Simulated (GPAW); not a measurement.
# LiHPd in GPAW: convergence with k mesh

Input of the first run (k mesh 2 × 2 × 2); the others differ in this setting and in those tied to it:

The input run.py:

```python
from ase import Atoms
from ase.dft.bandgap import bandgap
from ase.io import write
from ase.units import GPa
from gpaw import GPAW, PW

atoms = Atoms(['Pd', 'Li', 'H'],
              cell=[[2.7794667, 0.0, 0.0],
                    [0.0, 2.7794667, 0.0],
                    [0.0, 0.0, 3.90431543]],
              scaled_positions=[[0.0, 0.0, 0.0],
                                [0.5, 0.5, 0.5],
                                [0.5, 0.5, 0.0]],
              pbc=True)

calc = GPAW(mode=PW(800),
            xc='MGGA_X_R2SCAN+MGGA_C_R2SCAN',
            kpts={'size': (2, 2, 2), 'gamma': True},
            occupations={'name': 'fermi-dirac', 'width': 0.05},
            nbands=20,
            convergence={'density': 1e-05, 'energy': 1e-05},
            maxiter=100,
            txt='gpaw.txt')
atoms.calc = calc
energy = atoms.get_potential_energy()
forces = atoms.get_forces()
stress = atoms.get_stress()
calc.write('gs.gpw')
write('result.traj', atoms)
print(f'Energy: {energy:.6f} eV')
print('Forces (eV/A):')
print(forces.round(4))
print('Stress (GPa):', (stress / GPa).round(3))
print('Fermi level:', round(calc.get_fermi_level(), 4), 'eV')
print(f'Gap: {bandgap(calc)[0]:.4f} eV, direct: {bandgap(calc, direct=True)[0]:.4f} eV')
```

Potentials or basis: GPAW PAW data sets (gpaw-data 1.2.1), pw.

Command:

```sh
$ OMP_NUM_THREADS=1 python run.py
```

The cell comes from a database or a generator and needn't be the stable form of this composition.

Hardware: 1 thread of Arm Neoverse V1 (shared host).

Task: The values tried are 2 × 2 × 2, 3 × 3 × 2, 4 × 4 × 3, 5 × 5 × 4, 6 × 6 × 4, 7 × 7 × 5, 9 × 9 × 6, 10 × 10 × 8, loosest first. From which on does the pressure stay within 0.1 GPa of the tightest run that finished?

Result: From 9 × 9 × 6 on.

| k mesh | energy less the tightest run, at zero smearing (meV/atom) | pressure (GPa) | SCF cycles | CPU time (s) | peak memory (GiB) |
| --- | --- | --- | --- | --- | --- |
| 2 × 2 × 2 | 195.03 | 7.54 | 12 | 13 | 0.22 |
| 3 × 3 × 2 | 67.90 | 4.16 | 13 | 13 | 0.22 |
| 4 × 4 × 3 | 43.08 | 2.52 | 12 | 22 | 0.22 |
| 5 × 5 × 4 | 0.83 | 0.73 | 11 | 30 | 0.23 |
| 6 × 6 × 4 | -9.11 | 0.58 | 11 | 49 | 0.24 |
| 7 × 7 × 5 | 3.66 | 1.60 | 12 | 51 | 0.24 |
| 9 × 9 × 6 | 0.55 | 1.17 | 12 | 99 | 0.26 |
| 10 × 10 × 8 | 0.00 | 1.16 | 11 | 160 | 0.3 |

Against the tightest run, the energy stays within 1 meV/atom from 9 × 9 × 6 on. Meshes of other sizes hit other points, so gaps and Fermi surfaces needn't settle smoothly. The tightest run that finished is the yardstick and may itself not be fully converged.

Caveat, for the tightest run too: the PAW data sets were made with another functional, which shifts forces and pressure a little.
